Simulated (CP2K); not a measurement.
## AgAu under changes of volume

One of the cells (17.408 Å³/atom); the others are scaled copies at fixed shape and fractional positions:

```
Au Ag
1.0
     5.02113    0.00000    0.00000
     4.17488    2.78964    0.00000
     4.17488    1.26647    2.48559
Au Ag
1 1
Direct
  0.50000 0.50000 0.50000
  0.00000 0.00000 0.00000
```

The cell comes from a database or a generator and needn't be the stable form of this composition.

| Item | Value |
| --- | --- |
| Program | CP2K 2026.2 |
| Functional | PBEsol |
| Potentials or basis | POTENTIAL_UZH Au GTH-PBE-q11, Ag GTH-PBE-q11; TZVP-MOLOPT-PBE-GTH basis |
| Density cutoff | 6803 eV |
| k mesh | 11 × 11 × 11 |
| Occupations | fermi-dirac, width 0.05 eV |
| Spin | no spin polarisation |

```tsv
volume (Å³/atom)	energy over the lowest point (meV/atom)	pressure (GPa)
16.364	19.07	8.0
16.712	5.73	4.3
17.060	0.00	1.0
17.408	0.91	-1.8
17.756	?	?
18.104	19.32	-6.5
18.453	35.41	-8.3
```

**Question.** What does the run at 17.756 Å³/atom give?

**Answer.** Energy over the lowest point 7.60 meV/atom; pressure -4.3 GPa.

Worked out: A Birch-Murnaghan fit of order 3 (a polynomial in V^(-2/3)) to the other rows has its minimum at 17.18 Å³/atom with B0 = V·E''(V) = 144 GPa and B' = 5.9 at fixed shape and positions, which overstates the stiffness. It gives 7.61 meV/atom at 17.756 Å³/atom, against the run's 7.60, and -dE/dV = -4.3 GPa, against -4.3.

Energies are extrapolated to zero smearing.

Caveats: with these potentials and basis sets, volumes of gold and of layered tellurides can stand 1.5 % and more from those of plane-wave programs; the potentials were made for another functional, which shifts forces and pressure; the basis of atomic orbitals isn't converged, which shifts pressures, moduli and gaps.

Cost: 7 timed runs behind this (PBEsol single point; inputs of 2 atoms) took 4.9 to 5.8 min of wall time each (median 5.1 min), on one thread of Arm Neoverse V1. Launch command: `OMP_NUM_THREADS=1 cp2k.psmp -i agau_eos.inp -o agau_eos.out`. The hosts were shared with other jobs, which can slow a run.
